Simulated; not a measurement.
The system is CaMn2As2.

```xyz
5
Lattice="4.0003 0.0000 0.0000 -2.0002 3.4644 0.0000 0.0000 0.0000 6.9955" Properties=species:S:1:pos:R:3 pbc="T T T"
As    0.0000    2.3096    1.8951
As    2.0002    1.1548    5.1004
Mn    2.0002    1.1548    2.6872
Mn    0.0000    2.3096    4.3083
Ca    0.0000    0.0000    0.0000
```

The cell is a database's computed one.

* Program: an electronic-structure code
* Task: relaxation of cell and atoms
* Functional: PBEsol
* Dispersion: D4
* Potentials or basis: built-in PAW
* Cutoff: 420 eV (not typed: the program's choice for these potentials)
* k mesh: 8 × 8 × 4
* Occupations: fermi-dirac, width 0.05 eV
* Spin: collinear spin, ferromagnetic start
* Starting moments: [0.0, 0.0, 4.0, 4.0, 0.0] μB

At the start: volume 19.39 Å³/atom.

How do energy, volume and symmetry change on relaxing?

It ends after 7 steps and the volume is 17.72 Å³/atom (-8.6 %); space group P-3m1 (No. 164, to 0.05 Å); moment 4.27 μB per cell.

Step by step:
```tsv
step	energy change (eV)	largest force (eV/Å)	volume (Å³)
1	0.0000	0.2996	96.95
2	-0.1507	0.4511	89.59
3	-0.1732	0.2304	87.92
4	-0.1791	0.0227	88.69
5	-0.1792	0.0241	88.59
6	-0.1792	0.0008	88.58
7	-0.1782	0.0008	88.58
```

Final structure:
```
As Mn Ca
1.0
     3.86082    0.00000    0.00000
    -1.93041    3.34356    0.00000
     0.00000    0.00000    6.86220
As Mn Ca
2 2 1
Direct
  0.33333 0.66667 0.27004
  0.66667 0.33333 0.72996
  0.66667 0.33333 0.38744
  0.33333 0.66667 0.61256
  0.00000 0.00000 0.00000
```

Caveat: the plane-wave basis is chosen anew once the cell has moved, so the energies of steps on either side of that aren't comparable; only a ferromagnetic start was run, and an antiferromagnetic order may lie lower in energy; the PAW data sets come from PBE, with cores solved anew for the run's functional, which leaves a small shift of forces and pressure.

Timing: the PBEsol+D4 cell relaxation behind this (5 atoms in its input) took 44 s of wall time on 2 threads of Intel Xeon 6975P-C (Granite Rapids), with a peak memory of 0.61 GiB. Command: `dft run input.yaml --threads 2 --pin off --max-ram 5632MiB --backend cpu --events-out ev --progress --plain --runs-dir out`. The host was shared, so the time is rough. The program was a development build.
